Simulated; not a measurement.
Write the native input for the program that does the following.

```yaml
Task: single point
Functional: PBE
Potentials_or_basis: built-in PAW
Cutoff: "420 eV (not typed: the program's choice for these potentials)"
k_mesh: 4 × 4 × 8
Occupations: fermi-dirac, width 0.05 eV
Spin: collinear spin, ferromagnetic start
Starting_moments: "[0.0, 0.0, 0.0, 0.0, 3.75, 3.75] μB"
Fixed_moment: 7.5 μB
```

FeAs2 (Lollingite):

```xyz
6
Lattice="5.3012 0.0000 0.0000 0.0000 5.9858 0.0000 0.0000 0.0000 2.8822" Properties=species:S:1:pos:R:3 pbc="T T T"
As    1.7160    5.1622    1.4411
As    3.5852    0.8236    1.4411
As    4.3666    3.8165    0.0000
As    0.9346    2.1693    0.0000
Fe    2.6506    2.9929    1.4411
Fe    0.0000    0.0000    0.0000
```

One way to write it, as run:

input.yaml

```yaml
crystal:
  lattice:
    - [5.3012, 0.0, 0.0]
    - [0.0, 5.9858, 0.0]
    - [0.0, 0.0, 2.8822]
  atoms:
    - { symbol: As, position: [0.3237, 0.8624, 0.5] }
    - { symbol: As, position: [0.6763, 0.1376, 0.5] }
    - { symbol: As, position: [0.8237, 0.6376, 0.0] }
    - { symbol: As, position: [0.1763, 0.3624, 0.0] }
    - { symbol: Fe, position: [0.5, 0.5, 0.5], spin: 3.75 }
    - { symbol: Fe, position: [0.0, 0.0, 0.0], spin: 3.75 }
hamiltonian:
  xc: pbe
  pseudopotentials: { kind: paw }
magnetization:
  spin_polarized: true
  initial_magnetization: 7.5
  spin_locking: { lock_magnetization: hard }
kpoints:
  mp_grid: { grid: [4, 4, 8] }
scf:
  occupations: { method: fermi_dirac, width: 0.05 }
  lower_state_search: "off"
output:
  forces: true
  stress: true
  eigenvalues: true
```

Potentials or basis: built-in PAW.

The run is started by

```bash
$ dft run input.yaml --threads 2 --pin off --max-ram 5632MiB --backend cpu --events-out ev --progress --plain --runs-dir out
```

It gave:

```json
{
  "Pressure": "25.3 GPa",
  "Largest force": "0.666 eV/Å",
  "Net moment": "7.50 μB per cell",
  "Absolute moment": "7.51 μB per cell",
  "Site moments": "As +0.18; Fe +2.85 μB"
}
```

Caveat: the total moment is fixed, so each spin has its own Fermi level; only a ferromagnetic start was run, and an antiferromagnetic order may lie lower in energy; the thresholds are loose for stress.

It took 14 s on 2 threads of Intel(R) Xeon(R) Platinum 8488C (Sapphire Rapids), with other jobs on the host, peak memory 0.67 GiB.
